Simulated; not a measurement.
Crystal: SrFeO3.

```
Sr Fe O
1.0
     3.82881    0.00000    0.00000
     0.00000    3.82881    0.00000
     0.00000    0.00000    3.82881
Sr Fe O
1 1 3
Direct
  0.00000 0.00000 0.00000
  0.50000 0.50000 0.50000
  0.50000 0.50000 0.00000
  0.50000 0.00000 0.50000
  0.00000 0.50000 0.50000
```

The cell is a database's computed one.

Base run:

```yaml
Program: an electronic-structure code
Functional: LDA
Potentials_or_basis: all-electron LAPW, scalar-relativistic
Cutoff: 416 eV
Density_cutoff: 1663 eV
Basis_error_allowed: 0.002 eV/atom
k_mesh: 7 × 7 × 7
Occupations: fermi-dirac, width 0.05 eV
Spin: collinear spin, ferromagnetic start
Starting_moments: "[0.0, 3.0, 0.0, 0.0, 0.0] μB"
```

Its results: pressure -12.7 GPa; net moment 3.23 μB per cell; site moments Sr +0.01; Fe +2.60; O +0.15 μB.

The run is repeated on the same cell with these changes: functional from LDA to r2SCAN. What comes out?

Pressure -0.2 GPa; net moment 3.91 μB per cell; site moments Sr +0.00; Fe +3.37; O +0.14 μB.

Caveats: a cell with one magnetic atom can't hold antiferromagnetic order, which such compounds often take.

Not every run made on this cell is shown here.

Wall time of the runs with 5 atoms in the input: LDA band structure, 21 s; r2SCAN band structure, 32 s. They ran on 4 threads of Arm Neoverse V2. This isn't a like-for-like benchmark. The hosts were shared, and the program was a development build.
